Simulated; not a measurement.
**Vibrational response of InClO**

Method: DFT PBE, scalar-relativistic, plane waves, PAW. Cutoff 420 eV, 8×8×4 k-points (Γ-centred), fixed occupations. No spin polarisation. Phonons by linear response, acoustic sum rule imposed.

Relaxed structure:
```
CELL_PARAMETERS angstrom
3.57631 0.00000 0.00000
0.00000 4.15093 0.00000
0.00000 0.00000 9.13543
ATOMIC_POSITIONS crystal
In 0.00000 0.00000 0.11042
In 0.50000 0.50000 0.88958
Cl 0.00000 0.50000 0.68987
Cl 0.50000 0.00000 0.31013
O 0.50000 0.00000 0.95984
O 0.00000 0.50000 0.04016
```

The crystal is built of layers and no dispersion correction was added, so the binding between them is poorly described, and with it their spacing and whatever depends on it.

Question: Is this structure stable against zone-centre distortions?

Answer: Yes, at Γ: no optical mode is imaginary. Strains and other wave vectors aren't tested by this run.

Question: List the optical modes at Γ without the LO field (i marks imaginary ones).

Answer:
```csv
frequency (THz),degeneracy,IR intensity of the level ((D/Å)²/amu)
2.06,1,0.00
2.42,1,0.70
2.61,1,0.00
4.40,1,0.00
4.41,1,0.00
4.52,1,3.08
4.84,1,0.00
7.93,1,1.80
8.14,1,18.57
8.41,1,0.00
10.00,1,0.00
11.99,1,0.00
12.73,1,24.95
12.96,1,4.78
17.49,1,0.00
```

The PBE phonon run behind this took 3.9 min of wall time on 4 threads (processor not recorded). The program was a development build.
